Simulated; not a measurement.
**Could Ga₂Pt exist in this structure?**

Plane-wave DFT with scalar-relativistic PAW potentials. The crystal relaxes under PBE to Fm-3m with a = 6.008 Å, 18.07 Å³/atom. No spin polarisation.

```
CELL_PARAMETERS angstrom
0.00000 3.00409 3.00409
3.00409 0.00000 3.00409
3.00409 3.00409 0.00000
ATOMIC_POSITIONS crystal
Ga 0.25000 0.25000 0.25000
Ga 0.75000 0.75000 0.75000
Pt 0.00000 0.00000 0.00000
```

Question: Test it against the elements, against displacements at the zone centre and against strain.

Answer:
- Energy over the elements: -0.572 eV/atom (PBE, standard states in the same functional, gases uncorrected)
- Optical modes at Γ: all 6 real, 171 to 174 cm⁻¹ (LDA, no gap at this level, so no LO-TO term)
- Least eigenvalue of the elastic tensor: 30 GPa (LDA, smearing 0.15 eV on a cell relaxed with it; where the run has no gap this value hangs on mesh and smearing)

It passes all three tests. So it is a local minimum against everything tried and bound against the elements. Modes at other wave vectors, other structures and decomposition into other compounds weren't tested here. The modes and the tensor belong to cells relaxed at their own level (16.87 Å³/atom for the tensor), not to the cell shown; modes and shear constants soften as a cell grows, so the larger cell shown may fail a test that the smaller one passes.

Spin-orbit coupling is left out, which matters for the bands of heavy elements.

Cost: 7 timed runs behind this needed 4.2 s to 2.7 min of wall time each (median 29 s), on one thread of Arm Neoverse V1 or Arm Neoverse V2 (where recorded). Among them: PBE cell relaxation (3 atoms), 29 s; LDA phonon run, 79 s; LDA elastic-constant run (3 atoms), 2.7 min. This isn't a like-for-like benchmark. Some hosts were shared, so the times are rough. The program was a development build.
